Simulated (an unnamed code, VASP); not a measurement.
# Cross-check of Ti16O31 (V_O hop (2.5 A)) between VASP and the unnamed code, part 2 of 3

Aim: how closely do two programs agree when they are given the same cell, functional and k mesh? The structure shown is the start of the unnamed-code relaxation below; VASP solves that cell, so the two are compared at the walk's first step.

VASP 6.6.1 and the unnamed code.

So far: The structure; the unnamed code: relaxation, PBEsol; VASP: single point, PBEsol, start cell, pair 1; Side by side.

## Step 5: unnamed code: relaxation, PBEsol

Level of this step: the unnamed code beside VASP: Kohn-Sham DFT, plane waves, PBEsol (unnamed code).

The two programs are compared at the cell with which this relaxation starts, whose forces are those of its first step.

The structure compared here is the start of the unnamed-code relaxation; VASP solves that cell, so the two are compared at the walk's first step.

Contents of input.yaml:

```yaml
crystal:
  lattice:
    - [7.53758642, 0.0, 0.0]
    - [0.0, 7.53758642, 0.0]
    - [0.0, 0.0, 9.55830747]
  atoms:
    - { symbol: Ti, position: [0.0, 0.0, 0.0] }
    - { symbol: Ti, position: [0.25, 0.25, 0.5] }
    - { symbol: Ti, position: [0.0, 0.25, 0.25] }
    - { symbol: Ti, position: [0.25, 0.0, 0.75] }
    - { symbol: O, position: [0.0, 0.25, 0.45743051] }
    - { symbol: O, position: [0.25, 0.0, 0.95743051] }
    - { symbol: O, position: [0.0, 0.0, 0.20743051] }
    - { symbol: O, position: [0.25, 0.25, 0.70743051] }
    - { symbol: O, position: [0.0, 0.25, 0.04256949] }
    - { symbol: O, position: [0.25, 0.0, 0.54256949] }
    - { symbol: O, position: [0.0, 0.0, 0.79256949] }
    - { symbol: O, position: [0.25, 0.25, 0.29256949] }
    - { symbol: Ti, position: [0.0, 0.5, 0.0] }
    - { symbol: Ti, position: [0.25, 0.75, 0.5] }
    - { symbol: Ti, position: [0.0, 0.75, 0.25] }
    - { symbol: Ti, position: [0.25, 0.5, 0.75] }
    - { symbol: O, position: [0.0, 0.75, 0.45743051] }
    - { symbol: O, position: [0.25, 0.5, 0.95743051] }
    - { symbol: O, position: [0.0, 0.5, 0.20743051] }
    - { symbol: O, position: [0.25, 0.75, 0.70743051] }
    - { symbol: O, position: [0.0, 0.75, 0.04256949] }
    - { symbol: O, position: [0.25, 0.5, 0.54256949] }
    - { symbol: O, position: [0.0, 0.5, 0.79256949] }
    - { symbol: O, position: [0.25, 0.75, 0.29256949] }
    - { symbol: Ti, position: [0.5, 0.0, 0.0] }
    - { symbol: Ti, position: [0.75, 0.25, 0.5] }
    - { symbol: Ti, position: [0.5, 0.25, 0.25] }
    - { symbol: Ti, position: [0.75, 0.0, 0.75] }
    - { symbol: O, position: [0.75, 0.0, 0.95743051] }
    - { symbol: O, position: [0.5, 0.0, 0.20743051] }
    - { symbol: O, position: [0.75, 0.25, 0.70743051] }
    - { symbol: O, position: [0.5, 0.25, 0.04256949] }
    - { symbol: O, position: [0.75, 0.0, 0.54256949] }
    - { symbol: O, position: [0.5, 0.0, 0.79256949] }
    - { symbol: O, position: [0.75, 0.25, 0.29256949] }
    - { symbol: Ti, position: [0.5, 0.5, 0.0] }
    - { symbol: Ti, position: [0.75, 0.75, 0.5] }
    - { symbol: Ti, position: [0.5, 0.75, 0.25] }
    - { symbol: Ti, position: [0.75, 0.5, 0.75] }
    - { symbol: O, position: [0.5, 0.75, 0.45743051] }
    - { symbol: O, position: [0.75, 0.5, 0.95743051] }
    - { symbol: O, position: [0.5, 0.5, 0.20743051] }
    - { symbol: O, position: [0.75, 0.75, 0.70743051] }
    - { symbol: O, position: [0.5, 0.75, 0.04256949] }
    - { symbol: O, position: [0.75, 0.5, 0.54256949] }
    - { symbol: O, position: [0.5, 0.5, 0.79256949] }
    - { symbol: O, position: [0.75, 0.75, 0.29256949] }
total_charge: 2
basis:
  ecutwfc: 420
  xc_grid: 2
hamiltonian:
  xc: pbesol
kpoints:
  mp_grid: { grid: [1, 1, 1], shift: [0.25, 0.25, 0.25] }
scf:
  occupations: { method: fixed }
  max_iter: 100
output:
  forces: true
relax:
  f_tol: 0.02
  max_steps: 70
  random_displacement: { amplitude: 0.03, seed: 8594 }
```

Launch:

```sh
$ dft run input.yaml --threads 32 --pin off --max-ram 84787MiB --backend cuda --events-out ev --progress --plain --runs-dir out --max-vram 78GiB
```

Numbers of over 12 decimals in the logs are rounded to 6 here.

Log:

```text
[...]
Crystal: 47 atoms, lattice volume = 543.057 Å³
Basis set: ecut = 420 eV, 10615 PW (Γ), exchange–correlation on 108×108×128 points (8 copies of the dense FFT grid, shifted against one another)
Bands: 235, of which v1, the nominal top of the filled ones, is band 188 counted from 1 (187 counted from 0)
Symmetry: 1 space group operations
k-points: 1
[...]
- { symbol: Ti, position: [-0.00178459, 0.749488, 0.253755] }
    - { symbol: Ti, position: [0.250409, 0.502921, 0.752297] }
[...]
- { symbol: Ti, position: [0.500207, 0.507513, -0.00473725] }
    - { symbol: Ti, position: [0.746377, 0.750110, 0.499549] }
    - { symbol: Ti, position: [0.499200, 0.749762, 0.249725] }
    - { symbol: Ti, position: [0.750820, 0.501086, 0.751070] }
[...]
- { symbol: O, position: [0.504500, 0.749719, 0.038893] }
    - { symbol: O, position: [0.731426, 0.495632, 0.541965] }
    - { symbol: O, position: [0.500206, 0.504377, 0.791600] }
    - { symbol: O, position: [0.748978, 0.748746, 0.292577] }
```

The job ended after 3.2 s (1 × NVIDIA GB200 (shared by up to 2 runs) with 32 threads of Arm Neoverse V2, shared host; peak memory 1.2 GiB).

## Step 6: VASP: single point, PBEsol, start cell, pair 2

The same cell, functional and mesh now go to VASP, with its own data sets.

Contents of INCAR:

```
SYSTEM = Ti16O31
PREC = Accurate
ENCUT = 520
EDIFF = 1E-06
NELM = 120
ISMEAR = 0
SIGMA = 0.01
LREAL = Auto
ALGO = Normal
GGA = PS
NELECT = 376
NBANDS = 224
LASPH = .TRUE.
LORBIT = 11
LWAVE = .FALSE.
LCHARG = .FALSE.
ISIF = 2
ISYM = 0
GGA_COMPAT = .FALSE.
EFERMI = MIDGAP
NCORE = 2
```

Contents of POSCAR:

```
Ti16O31
1.0
    7.5375864195      0.0000000000      0.0000000000
    0.0000000000      7.5375864195      0.0000000000
    0.0000000000      0.0000000000      9.5583074700
Ti O
16 31
Direct
    0.9986849902      0.9980995243      0.0025552641
    0.2490129991      0.2467552472      0.4983574775
    0.0008846333      0.2537508552      0.2507843577
    0.2482562582      0.0000754884      0.7528207293
    0.0038577335      0.5001136690      0.0007670814
    0.2520753852      0.7480882721      0.4977864559
    0.0032819524      0.7522438463      0.2498528121
    0.2491415548      0.4978790015      0.7525681741
    0.5022376911      0.9971961847      0.9986404497
    0.7514309866      0.2464548858      0.4991270698
    0.4960306644      0.2499366369      0.2497750786
    0.7478298339      0.0003525001      0.7473836788
    0.5000568869      0.4969736719      0.0020380177
    0.7519590071      0.7489077651      0.5025927462
    0.4972253440      0.7504866525      0.2522171428
    0.7463691541      0.5016254262      0.7499002331
    0.0012737499      0.2462302781      0.4573623535
    0.2488413261      0.9979460269      0.9599588660
    0.9986030011      0.0036885813      0.2070106037
    0.2521506082      0.2532241614      0.7067161232
    0.0038686124      0.2503158034      0.0418753008
    0.2464698773      0.0014759366      0.5417055285
    0.0037266571      0.0010300379      0.7933144046
    0.2470239008      0.2506151034      0.2905427565
    0.9992103573      0.7480675758      0.4601027968
    0.2483187450      0.5032178457      0.9587164913
    0.0011238345      0.5019555053      0.2100164706
    0.2491178071      0.7461194721      0.7074790198
    0.0026990072      0.7473830065      0.0435999785
    0.2487881260      0.4997240218      0.5455511885
    0.0025229561      0.5026092955      0.7912817226
    0.2510120475      0.7500384984      0.2956048452
    0.7487329081      0.9979076857      0.9549546328
    0.4970303213      0.9976038749      0.2065381351
    0.7508144763      0.2522668258      0.7099291398
    0.4969135731      0.2493473236      0.0406559426
    0.7468065620      0.0005918340      0.5443837224
    0.5006893175      0.9960834943      0.7924415514
    0.7484880021      0.2486348939      0.2952658730
    0.5028629576      0.7478128523      0.4560967529
    0.7504489747      0.4961371972      0.9567624842
    0.5003675965      0.5026602402      0.2051140336
    0.7504443313      0.7462607640      0.7084470782
    0.4978141266      0.7516692592      0.0448381684
    0.7489396056      0.5008153525      0.5455255563
    0.5022265470      0.4968947341      0.7934480057
    0.7490653753      0.7538421033      0.2929270699
```

Contents of KPOINTS:

```
Points of the shifted mesh
1
Reciprocal
 0.2500000000  0.2500000000  0.2500000000 1
```

The projector-augmented-wave data sets are Ti_sv and O (PBE family, release 64).

Launch:

```sh
$ mpirun -np 8 vasp_std
```

Log:

```text
[banner, memory and clock lines left out]
running    8 mpi-ranks, on    1 nodes
[...]
[... a notice as in an earlier step ...]

 LDA part: xc-table for (Slater+PW92), standard interpolation
 POSCAR, INCAR and KPOINTS ok, starting setup
[...]
entering main loop
       N       E                     dE             d eps       ncg     rms          rms(c)
DAV:   1     0.640043182220E+04    0.64004E+04   -0.18180E+05   448   0.197E+03
DAV:   2     0.955169019084E+03   -0.54453E+04   -0.52204E+04   448   0.629E+02
DAV:   3    -0.441376507985E+03   -0.13965E+04   -0.13537E+04   552   0.272E+02
DAV:   4    -0.568482201010E+03   -0.12711E+03   -0.12667E+03   624   0.913E+01
DAV:   5    -0.578990133072E+03   -0.10508E+02   -0.10503E+02   712   0.203E+01BRMIX: very serious problems
 the old and the new charge density differ
 old charge density:   378.00000 new  376.00000
    0.902E+01
DAV:   6    -0.451820300790E+03    0.12717E+03   -0.85597E+02   624   0.104E+02    0.365E+01
DAV:   7    -0.450298386648E+03    0.15219E+01   -0.14745E+02   640   0.337E+01    0.221E+01
DAV:   8    -0.448895343312E+03    0.14030E+01   -0.24465E+01   672   0.224E+01    0.116E+01
DAV:   9    -0.448286558066E+03    0.60879E+00   -0.10919E+01   648   0.106E+01    0.518E+00
[...]
DAV:  18    -0.448175445400E+03   -0.44661E-05   -0.38913E-05   648   0.208E-02    0.882E-03
DAV:  19    -0.448175447557E+03   -0.21565E-05   -0.75820E-06   504   0.993E-03    0.516E-03
DAV:  20    -0.448175447263E+03    0.29321E-06   -0.13315E-06   328   0.512E-03
   1 F= -.44817545E+03 E0= -.44817545E+03  d E =0.000000E+00
```

Parts of OUTCAR (step 6):

```text
  Total      -20.8301617    -20.4548921    -17.1603619     -0.3336237     -1.3156884      0.3832320
  in kB      -61.4550559    -60.3479010    -50.6280755     -0.9842872     -3.8816647      1.1306464
  external PRESSURE =     -57.4770108 kB  Pullay stress =       0.0000000 kB

 POSITION                                       TOTAL-FORCE (eV/Angst)
 -----------------------------------------------------------------------------------
      7.52767      7.52326      0.02442         0.168146      0.046478     -0.508779
      1.87696      1.85994      4.76345        -3.874774      0.358014      2.006869
      0.00667      1.91267      2.39707        -0.442142     -0.006948     -1.906360
      1.87125      0.00057      7.19569        -0.297041     -0.827339      0.678385
      0.02908      3.76965      0.00733        -0.584141      0.003715     -0.625004
      1.90004      5.63878      4.75800        -0.253305     -0.203777      0.940535
      0.02474      5.67010      2.38817        -0.918442     -0.031952     -0.032270
      1.87793      3.75281      7.19328        -0.317162      0.973269      0.620002
      3.78566      7.51645      9.54531        -0.249245     -1.012816     -0.344389
      5.66398      1.85768      4.77081         3.873550      0.520623      1.687108
      3.73887      1.88392      2.38743         0.324801     -0.142706     -5.506596
      5.63683      0.00266      7.14372         0.430152     -0.306002      1.539178
      3.76922      3.74598      0.01948         0.443767      1.305074     -1.100524
      5.66796      5.64496      4.80394         0.182147     -0.392463     -0.763511
[...]
-----------------------------------------------------------------------------------
    total drift:                                0.006847     -0.041159     -0.006155

  FREE ENERGIE OF THE ION-ELECTRON SYSTEM (eV)
  ---------------------------------------------------
  free  energy   TOTEN  =      -448.1754472634 eV

  energy  without entropy=     -448.1754472634  energy(sigma->0) =     -448.17544726

[... 2 parts as in an earlier step ...]

[... 1 further part left out ...]
[key lines of the parts left out:]
E-fermi :   3.6879
```

The run ends at a pressure of -5.75 GPa, with forces up to 5.5 eV/Å.

## Step 7: Comparison

Forces on 7 of the 47 atoms, those with the largest forces and the largest differences (eV/Å; atoms numbered as in POSCAR):

```tsv
atom	unnamed code x, y, z	VASP x, y, z
Ti2	-3.941, 0.349, 2.029	-3.875, 0.358, 2.007
Ti10	3.932, 0.511, 1.699	3.874, 0.521, 1.687
Ti11	0.317, -0.147, -5.557	0.325, -0.143, -5.507
O24	2.605, 0.032, 1.607	2.606, 0.031, 1.583
O30	0.733, -1.328, -1.384	0.735, -1.327, -1.402
O39	-2.297, 0.052, 1.494	-2.288, 0.055, 1.456
O45	-0.617, -1.631, -1.319	-0.618, -1.635, -1.345
```

The forces differ by 16 meV/Å r.m.s., which is 1.6 % of the r.m.s. force of 1.007 eV/Å (both taken over all components). The cell carries a charge of +2 e against a uniform background, so its pressure also hangs on how the neutralising background is counted, and in a defect's cell a gap may be the spacing between its levels.

## Step 8: unnamed code: relaxation, PBEsol

The two programs are compared at the cell with which this relaxation starts, whose forces are those of its first step. This pair takes another composition, Ti24O47, with 71 atoms.

The structure compared here is the start of the unnamed-code relaxation; VASP solves that cell, so the two are compared at the walk's first step.

Contents of input.yaml:

```yaml
crystal:
  lattice:
    - [7.53758642, 3.76879321, 0.0]
    - [-7.53758642, 7.53758642, 0.0]
    - [0.0, 0.0, 9.55830747]
  atoms:
    - { symbol: Ti, position: [0.00053727, -6.41e-06, -0.00416153] }
    - { symbol: Ti, position: [0.01315575, 0.24459858, 0.50487674] }
    - { symbol: Ti, position: [0.33639677, 0.08192451, 0.50198447] }
    - { symbol: Ti, position: [0.32998816, 0.3288383, -0.00305228] }
    - { symbol: Ti, position: [0.66678019, 0.16682738, 5.422e-05] }
    - { symbol: Ti, position: [0.66666667, 0.41666667, 0.5] }
    - { symbol: Ti, position: [0.17095973, 0.16301863, 0.24510098] }
    - { symbol: Ti, position: [0.16794496, 0.41692296, 0.75228949] }
    - { symbol: Ti, position: [0.50001704, 0.00020938, 0.24778569] }
    - { symbol: Ti, position: [0.49957234, 0.24975287, 0.75112664] }
    - { symbol: Ti, position: [0.832008, 0.08350255, 0.7503472] }
    - { symbol: Ti, position: [0.83333333, 0.33333333, 0.25] }
    - { symbol: O, position: [0.16915034, 0.1640873, 0.45467927] }
    - { symbol: O, position: [0.16532311, 0.4153459, 0.95826156] }
    - { symbol: O, position: [0.5004105, 0.00018519, 0.45823704] }
    - { symbol: O, position: [0.50059554, 0.24954222, 0.95740003] }
    - { symbol: O, position: [0.83421188, 0.08534229, 0.95730876] }
    - { symbol: O, position: [0.83333333, 0.33333333, 0.45743051] }
    - { symbol: O, position: [0.00015772, 0.00016991, 0.20451116] }
    - { symbol: O, position: [0.00283622, 0.24970333, 0.70635964] }
    - { symbol: O, position: [0.33420184, 0.08326802, 0.70626717] }
    - { symbol: O, position: [0.33333333, 0.33333333, 0.20743051] }
    - { symbol: O, position: [0.66304299, 0.17134821, 0.20958627] }
    - { symbol: O, position: [0.66930656, 0.41546469, 0.7111376] }
    - { symbol: O, position: [0.16814595, 0.16441221, 0.03962315] }
    - { symbol: O, position: [0.1799431, 0.41435107, 0.54390552] }
    - { symbol: O, position: [0.50033519, 4.291e-05, 0.04451326] }
    - { symbol: O, position: [0.5, 0.25, 0.54256949] }
    - { symbol: O, position: [0.83422385, 0.0838909, 0.54273644] }
    - { symbol: O, position: [0.83386165, 0.33441747, 0.04648806] }
    - { symbol: O, position: [0.00037061, 0.00012563, 0.7914953] }
    - { symbol: O, position: [0.00071443, 0.24816546, 0.29009018] }
    - { symbol: O, position: [0.33242945, 0.08038645, 0.29156959] }
    - { symbol: O, position: [0.334097, 0.33338647, 0.79215577] }
    - { symbol: O, position: [0.66713732, 0.16684103, 0.7927846] }
    - { symbol: O, position: [0.5, 0.5, 0.457152] }
    - { symbol: Ti, position: [0.0004563, 0.5000502, -0.00055313] }
    - { symbol: Ti, position: [-0.01234138, 0.75548707, 0.50486494] }
    - { symbol: Ti, position: [0.33333333, 0.58333333, 0.5] }
    - { symbol: Ti, position: [0.33425163, 0.83312039, 9.051e-05] }
    - { symbol: Ti, position: [0.67086313, 0.671211, -0.00313157] }
    - { symbol: Ti, position: [0.66446412, 0.91814944, 0.50200555] }
    - { symbol: Ti, position: [0.1562238, 0.67212912, 0.24832371] }
    - { symbol: Ti, position: [0.16822168, 0.91680084, 0.75036959] }
    - { symbol: Ti, position: [0.5, 0.5, 0.25] }
    - { symbol: Ti, position: [0.50064724, 0.75052404, 0.75106051] }
    - { symbol: Ti, position: [0.8324641, 0.58326659, 0.7523288] }
    - { symbol: Ti, position: [0.8290432, 0.83744588, 0.24499207] }
    - { symbol: O, position: [0.15330854, 0.66554595, 0.45949511] }
    - { symbol: O, position: [0.16619657, 0.91468353, 0.95739126] }
    - { symbol: O, position: [0.49976464, 0.75035612, 0.95749406] }
    - { symbol: O, position: [0.83521957, 0.58475791, 0.95832903] }
    - { symbol: O, position: [0.83146481, 0.83595478, 0.45470927] }
    - { symbol: O, position: [0.00027948, 0.50013622, 0.21120276] }
    - { symbol: O, position: [-0.00245125, 0.7505356, 0.70628359] }
    - { symbol: O, position: [0.33128385, 0.58471182, 0.71107094] }
    - { symbol: O, position: [0.33741839, 0.82882675, 0.20964594] }
    - { symbol: O, position: [0.66666667, 0.66666667, 0.20743051] }
    - { symbol: O, position: [0.6661369, 0.91699375, 0.70635101] }
    - { symbol: O, position: [0.16680884, 0.66570805, 0.04636294] }
    - { symbol: O, position: [0.16670147, 0.9160097, 0.54273106] }
    - { symbol: O, position: [0.50031945, 0.50006633, 0.03685783] }
    - { symbol: O, position: [0.50196918, 0.74597532, 0.54300135] }
    - { symbol: O, position: [0.83333333, 0.58333333, 0.54256949] }
    - { symbol: O, position: [0.83221853, 0.83585677, 0.03962863] }
    - { symbol: O, position: [0.00039726, 0.50019534, 0.79291849] }
    - { symbol: O, position: [-0.00010998, 0.75233674, 0.28987915] }
    - { symbol: O, position: [0.33333333, 0.58333333, 0.29256949] }
    - { symbol: O, position: [0.33353982, 0.83345449, 0.79289476] }
    - { symbol: O, position: [0.66661345, 0.66693578, 0.79219862] }
    - { symbol: O, position: [0.66789811, 0.91967813, 0.29164702] }
total_charge: 2
basis:
  ecutwfc: 420
  xc_grid: 2
hamiltonian:
  xc: pbesol
kpoints:
  mp_grid: { grid: [1, 1, 1], shift: [0.25, 0.25, 0.25] }
scf:
  occupations: { method: fixed }
  max_iter: 120
output:
  forces: true
relax:
  f_tol: 0.02
  max_steps: 70
  random_displacement: { amplitude: 0.01, seed: 8594 }
```

Launch:

```sh
$ dft run input.yaml --threads 32 --pin off --max-ram 84787MiB --backend cuda --events-out ev --progress --plain --runs-dir out --max-vram 78GiB
```

Log:

```text
[...]
Crystal: 71 atoms, lattice volume = 814.586 Å³
Basis set: ecut = 420 eV, 15877 PW (Γ), exchange–correlation on 120×144×128 points (8 copies of the dense FFT grid, shifted against one another)
Bands: 355, of which v1, the nominal top of the filled ones, is band 284 counted from 1 (283 counted from 0)
Symmetry: 1 space group operations
k-points: 1
[...]
- { symbol: Ti, position: [0.153840, 0.671821, 0.245804] }
    - { symbol: Ti, position: [0.166508, 0.917055, 0.754914] }
    - { symbol: Ti, position: [0.475652, 0.511243, 0.242602] }
    - { symbol: Ti, position: [0.500258, 0.750164, 0.750573] }
    - { symbol: Ti, position: [0.837109, 0.588231, 0.753609] }
    - { symbol: Ti, position: [0.830688, 0.834519, 0.248598] }
[...]
- { symbol: O, position: [0.319647, 0.581955, 0.290487] }
    - { symbol: O, position: [0.332720, 0.831413, 0.793351] }
    - { symbol: O, position: [0.666774, 0.667734, 0.793194] }
    - { symbol: O, position: [0.666849, 0.916534, 0.292336] }
[key lines of the parts left out:]
SCF converged after 7 iterations
```

Elapsed: 3.2 s, on 1 × NVIDIA GB200 (shared by up to 2 runs) with 32 threads of Arm Neoverse V2, shared host; peak memory 1.4 GiB.

(Continued in part 3 of 3.)

[Lines on the potential files, build, host, timing and source positions are cut from VASP's logs without a mark.]

[Logs are printed without paths, hosts, clocks, repeated set-up lines and the standing remarks that a program may print on its own settings, such as how far it seeks lower states.]

[Hosts, paths, dates, database ids (printed as entryN), source tags and the programs' standing remarks are cut or masked in the printed files.]

[VASP runs that did not converge can be left out without a line of their own.]
